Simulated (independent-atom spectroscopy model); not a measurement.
Calculated thin-foil intensities (RBEB ionisation, xraylib yields and rates) for an ideal detector. Only a fixed set of main lines is modelled (Kα, Kβ; from Sc Lℓ, Lη, Lα, Lβ1-4,6,15, Lγ1-3; from Gd Mα and Mβ, which are rough), and Siegbahn partners within 80 eV are merged at their weighted mean. Lines under 0.5 % are left out. Conditions: 120 keV beam, spectrum up to 40 keV.

Question: Which composition gives this spectrum?

```csv
energy (keV),relative intensity
0.743,7.4
0.760,1.9
0.851,100.0
0.868,27.5
0.940,5.3
1.254,41.8
4.121,3.7
4.529,1.2
4.649,95.8
5.042,42.3
5.062,6.5
5.143,9.9
5.212,0.85
5.384,15.7
5.792,7.1
6.069,3.8
7.472,97.6
8.265,13.2
33.034,4.7
33.442,8.7
37.720,0.88
37.801,1.7
38.728,0.56
```

In this model the signal per atom, relative to the largest, is 1.00 for the peak at 0.851, 0.837 for the peak at 1.254, 0.958 for the peak at 4.649.

A. LaMg₂Ni
B. La₄MgNi
C. La₂MgNi₂
D. LaMgNi₄

Answer: C. Assignments: 0.743 Ni Lℓ, 0.760 Ni Lη, 0.851 Ni Lα1,2, 0.868 Ni Lβ1, 0.940 Ni Lβ3,4, 1.254 Mg Kα1,2, 4.121 La Lℓ, 4.529 La Lη, 4.649 La Lα1,2, 5.042 La Lβ1, 5.062 La Lβ4, 5.143 La Lβ3, 5.212 La Lβ6, 5.384 La Lβ2,15, 5.792 La Lγ1, 6.069 La Lγ2,3, 7.472 Ni Kα1,2, 8.265 Ni Kβ1,3, 33.034 La Kα2, 33.442 La Kα1, 37.720 La Kβ3, 37.801 La Kβ1, 38.728 La Kβ2. Intensity over signal per atom gives Ni 100.0/1.00 ≈ 100, Mg 41.8/0.837 ≈ 50, La 95.8/0.958 ≈ 100, in the ratio 2 : 1 : 2.
